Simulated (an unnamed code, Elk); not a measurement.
Core levels of HgS

```
CELL_PARAMETERS angstrom
0.00000 2.92900 2.92900
2.92900 0.00000 2.92900
2.92900 2.92900 0.00000
ATOMIC_POSITIONS crystal
Hg 0.00000 0.00000 0.00000
S 0.75000 0.75000 0.75000
```

Atoms are numbered in the order listed.

The cell is COD entry 1011368, as deposited and not checked against the literature; nothing was relaxed.

The calculation used DFT, PBE, all-electron APW+lo, Dirac cores, scalar-relativistic bands (Elk 11.2.3 with local patches).

Sampling and basis: a Γ-centred 8×8×8 k mesh, Fermi–Dirac smearing of 0.0272 eV, R·Kmax = 8 on the mean sphere radius, lmax = 10, no spin polarisation; Elk's stock basis has no local orbital for empty d or f shells, so empty levels can lie too high; the unnamed code's LAPW agrees with Elk's plain run of this crystal in finding no gap (where the two part, Elk's levels and gaps are left out).

Levels are Kohn–Sham eigenvalues in eV below the Fermi level. Cores are solved by the Dirac equation on point nuclei, without Breit or QED terms; the bands are scalar-relativistic. These are initial-state values: measured binding energies are usually larger (except deep s levels of the heaviest atoms), while splittings and shifts carry over better.

S2 (sphere radius 1.94 bohr, 13.66 e inside): 1s 2399.4, 2s 205.45, 2p1/2 151.08, 2p3/2 149.82

Problem. List the core levels of Hg1.

Solution. 1s 83046.1, 2s 14703.4, 2p1/2 14104.4, 2p3/2 12156.2, 3s 3486.2, 3p1/2 3217.0, 3p3/2 2785.5, 3d3/2 2341.0, 3d5/2 2248.5, 4s 763.86, 4p1/2 648.52, 4p3/2 544.32, 4d3/2 356.14, 4d5/2 336.71, 4f5/2 94.56, 4f7/2 90.36, 5s 114.30.

Problem. What are the spin–orbit splittings of the core shells of S2?

Solution. 2p 1.3 eV.

Shifts from these values (positive: deeper below the Fermi level) under changes of the run:

```tsv
change	Hg1 1s (eV)	Hg1 5s (eV)	S2 1s (eV)	S2 2p3/2 (eV)
volume scaled by 1.03	-0.10	-0.11	-0.07	-0.08
functional LDA	-66.20	+0.20	?	-0.01
volume scaled by 0.97	+0.11	+0.12	+0.08	+0.09
functional PBEsol	?	+0.07	-4.06	-0.07
```

Problem. Fill in "Hg1 1s (eV)" for the row "functional PBEsol".

Solution. -28.88.

Problem. What belongs in the row "functional LDA", column "S2 1s (eV)"?

Solution. -8.74.

Wall times with 2 atoms in the input: unnamed code, 11 s, on one thread of Arm Neoverse V1 (where recorded). Time covers all that its run computed. Some hosts were shared, and the unnamed code was a development build.
